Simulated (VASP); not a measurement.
Wanted: the native input for a VASP 6.6.1 run.

```
Task                   : relaxation of cell and atoms
Functional             : RPBE
Potentials or basis    : VASP PAW PBE potentials, release 64 (Ba_sv, Sn_d)
Cutoff                 : 600 eV
k mesh                 : 9 × 9 × 5
Occupations            : methfessel-paxton, width 0.1 eV
Spin                   : no spin polarisation
Further INCAR settings : ALGO = Normal; EDIFF = 1e-06; IBRION = 2; EDIFFG = -0.01; NSW = 90; ISIF = 3
```

The structure of BaSn5 lies in POSCAR:

```
BaSn5
1.0
    5.3873463238      0.0000000000      0.0000000000
   -2.6936731619      4.6655787754      0.0000000000
    0.0000000000      0.0000000000      7.3130572600
Ba Sn
1 5
Direct
    0.0000000000      0.0000000000      0.5000000000
    0.6666666700      0.3333333300      0.7959949600
    0.0000000000      0.0000000000      0.0000000000
    0.6666666700      0.3333333300      0.2040050400
    0.3333333300      0.6666666700      0.2040050400
    0.3333333300      0.6666666700      0.7959949600
```

The cell is a database's computed one.

The input as run:

INCAR

```
  PREC = Accurate
  ENCUT = 600
  EDIFF = 1E-6
  ISMEAR = 1
  SIGMA = 0.1
  LREAL = F
  LASPH = T
  NELM = 80
  ALGO = Normal
  ISIF = 3
  LWAVE = F
  LCHARG = F
  GGA = RP
  IBRION = 2
  NSW = 90
  EDIFFG = -0.01
  KPAR = 2
```

KPOINTS

```
Automatic mesh
0
Gamma
  9 9 5
```

Potentials or basis: VASP PAW PBE potentials, release 64 (Ba_sv, Sn_d).

Command:

```bash
$ cat potpaw_PBE.64/Ba_sv/POTCAR potpaw_PBE.64/Sn_d/POTCAR > POTCAR
$ mpirun -np 2 vasp_std > vasp.out
```

It gave:

The relaxed volume is 32.22 Å³/atom. The relaxed cell is a = 5.503 Å, b = 5.503 Å, c = 7.371 Å, α = 90.00°, β = 90.00°, γ = 120.00°. The space group after relaxing (to 0.05 Å) is P6/mmm (No. 191). The energy gained by relaxing is 10.9 meV/atom. The ionic steps are 7. The pressure after relaxing is 0.0 GPa. The largest force after relaxing is 0.009 eV/Å and the band gap on the k mesh is none (metal or under the smearing width).

Caveat: the PAW data sets were made with another functional, which shifts forces and pressure a little.

Wall time 11 min on 2 MPI ranks on AMD EPYC 9R45 (Zen 5), with other jobs on the host, peak memory 0.55 GiB a rank.
